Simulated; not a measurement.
## SCF log, TmBi$_{2}$BrO$_{4}$

The cell (8 atoms) is TmBi$_{2}$BrO$_{4}$ as a measured crystal structure (space group P4/mmm). Source: COD entry 1526527, which need not be the ambient phase.

The calculation used DFT, PBE, PAW, plane waves, scalar-relativistic in a development build ahead of 0.2.0.

Input:

```yaml
crystal:
  lattice:
    - [3.8526, 0.0, 0.0]
    - [0.0, 3.8526, 0.0]
    - [0.0, 0.0, 9.137]
  atoms:
    - { symbol: Tm, position: [0.0, 0.0, 0.0] }
    - { symbol: Bi, position: [0.5, 0.5, 0.7282] }
    - { symbol: Bi, position: [0.5, 0.5, 0.2718] }
    - { symbol: Br, position: [0.0, 0.0, 0.5] }
    - { symbol: O, position: [0.5, 0.0, 0.853] }
    - { symbol: O, position: [0.0, 0.5, 0.853] }
    - { symbol: O, position: [0.5, 0.0, 0.147] }
    - { symbol: O, position: [0.0, 0.5, 0.147] }
hamiltonian:
  xc: pbe
  pseudopotentials: { kind: paw }
basis:
  ecutwfc: 420
kpoints:
  mp_grid: { grid: [5, 5, 2] }
scf:
  occupations: { method: fermi_dirac, width: 0.03 }
  lower_state_search: "off"
  algorithm: density_mixing
  max_iter: 50
  mixing: { algorithm: anderson, ndim: 1, beta: 0.4, preconditioner: kerker }
output:
  forces: true
  stress: true
```

Command:
```sh
dft run input.yaml --threads 2 --pin off --max-ram 5120MiB --backend cpu --events-out ev --progress --plain --runs-dir out
```

Output (shortened):

```
Pseudopotentials: kind: paw
Pseudopotential: Tm, paw, valence charge 23, recommended cutoff 420 eV (normal), Tm.paw
Pseudopotential: Bi, paw, valence charge 15, recommended cutoff 420 eV (normal), Bi.paw
Pseudopotential: Br, paw, valence charge 7, recommended cutoff 420 eV (normal), Br.paw
Pseudopotential: O, paw, valence charge 6, recommended cutoff 420 eV (normal), O.paw
Functional definition: PBE
Crystal: 8 atoms, lattice volume = 135.616 Å³
Basis set: ecut = 420 eV, 2663 PW (Γ), exchange–correlation on 54×54×128 points (8 copies of the dense FFT grid, shifted against one another)
Bands: 50, of which v1, the nominal top of the filled ones, is band 42 counted from 1 (41 counted from 0)
Symmetry: 16 space group operations
Space group: P4/mmm (ITA 123), of the structure as read, at distance tolerance 5.1e-5 Å
k-points: 12 of 50
Non-local potential: Tm, projectors of the file, l = 0: 3, l = 1: 2, l = 2: 2, l = 3: 3
Non-local potential: Bi, projectors of the file, l = 0: 2, l = 1: 2, l = 2: 2, l = 3: 2
Non-local potential: Br, projectors of the file, l = 0: 2, l = 1: 2, l = 2: 2
Non-local potential: O, projectors of the file, l = 0: 2, l = 1: 2, l = 2: 1
Initial density: superposition of atomic densities (neutral atoms: chi_scale 0, normalization atom), corrected by the library's trained network
Initial wavefunctions: pseudopotential atomic-orbital guess
Functional: x = pbe(κ = 0.804, μ = 0.2195149727645171), c = pbe(β = 0.06672455060314922)
SCF iter   1: F=—  HF=-42761.446598 eV  |F-HF|=—  |Δ(HF+E_count)|=         —  Δρ=1.04e-2  dr2=1.07e-1  ethr=1.77e-3  ⟨swp⟩=6.1  Hψ=2480  notcnv=0  defer=1
SCF iter   2: F=—  HF=-42761.501957 eV  |F-HF|=—  |Δ(HF+E_count)|=   5.54e-2  Δρ=2.52e-2  dr2=3.74e-1  ethr=1.28e-4  ⟨swp⟩=2.8  Hψ=1312  notcnv=0  defer=23
SCF iter   3: F=—  HF=-42761.871486 eV  |F-HF|=—  |Δ(HF+E_count)|=   3.70e-1  Δρ=4.15e-2  dr2=1.32e0  ethr=1.28e-4  ⟨swp⟩=3.5  Hψ=1385  notcnv=0  defer=23
SCF iter   4: F=—  HF=-42762.128029 eV  |F-HF|=—  |Δ(HF+E_count)|=   2.57e-1  Δρ=6.65e-2  dr2=3.14e0  ethr=1.28e-4  ⟨swp⟩=4.5  Hψ=1869  notcnv=0  defer=22
SCF iter   5: F=—  HF=-42763.555482 eV  |F-HF|=—  |Δ(HF+E_count)|=    1.43e0  Δρ=1.66e-1  dr2=3.00e1  ethr=1.28e-4  ⟨swp⟩=4.8  Hψ=2095  notcnv=0  defer=22
SCF iter   6: F=—  HF=-42805.399425 eV  |F-HF|=—  |Δ(HF+E_count)|=    4.18e1  Δρ=1.33e0  dr2=2.25e3  ethr=1.28e-4  ⟨swp⟩=10.4  Hψ=3078  notcnv=0  defer=47
SCF iter   7: F=—  HF=-43215.800980 eV  |F-HF|=—  |Δ(HF+E_count)|=    4.10e2  Δρ=8.95e-1  dr2=1.44e3  ethr=1.28e-4  ⟨swp⟩=7.2  Hψ=4318  notcnv=0  defer=12
[... 36 iterations left out ...]
SCF iter  44: F=—  HF=-42784.423569 eV  |F-HF|=—  |Δ(HF+E_count)|=    6.95e1  Δρ=6.07e-1  dr2=4.28e2  ethr=1.28e-4  ⟨swp⟩=18.6  Hψ=5456  notcnv=0  defer=75
SCF iter  45: F=—  HF=-42902.324598 eV  |F-HF|=—  |Δ(HF+E_count)|=    1.18e2  Δρ=5.40e-1  dr2=4.20e2  ethr=1.28e-4  ⟨swp⟩=11.9  Hψ=5172  notcnv=0  defer=5
SCF iter  46: F=—  HF=-42793.481263 eV  |F-HF|=—  |Δ(HF+E_count)|=    1.09e2  Δρ=7.21e-1  dr2=6.58e2  ethr=1.28e-4  ⟨swp⟩=20.2  Hψ=6088  notcnv=0  defer=77
SCF iter  47: F=—  HF=-42950.227272 eV  |F-HF|=—  |Δ(HF+E_count)|=    1.57e2  Δρ=6.47e-1  dr2=7.33e2  ethr=1.28e-4  ⟨swp⟩=11.8  Hψ=5473  notcnv=0  defer=6
SCF iter  48: F=—  HF=-42822.901353 eV  |F-HF|=—  |Δ(HF+E_count)|=    1.27e2  Δρ=1.21e0  dr2=2.01e3  ethr=1.28e-4  ⟨swp⟩=20.4  Hψ=14587  notcnv=0
SCF iter  49: F=—  HF=-43198.769176 eV  |F-HF|=—  |Δ(HF+E_count)|=    3.76e2  Δρ=9.57e-1  dr2=1.58e3  ethr=1.28e-4  ⟨swp⟩=12.3  Hψ=9180  notcnv=0
SCF iter  50: F=—  HF=-42816.609925 eV  |F-HF|=—  |Δ(HF+E_count)|=    3.82e2  Δρ=8.57e-1  dr2=1.13e3  ethr=1.28e-4  ⟨swp⟩=16.0  Hψ=14561  notcnv=0
Error: did not converge after 50 iterations: dr2 = 1.13e3 (threshold 1.00e-7), under the density mixer `anderson` [...]
```

Spin–orbit coupling is left out, so orbital moments of the f shell are missing. A semilocal functional without U tends to delocalise d and f electrons, and can give a metal where the real compound is an insulator. Spin is off, though the compound may be magnetic.

The run took 41 s on 2 threads of Arm Neoverse V2, with other jobs on the host, peak memory 0.42 GiB.
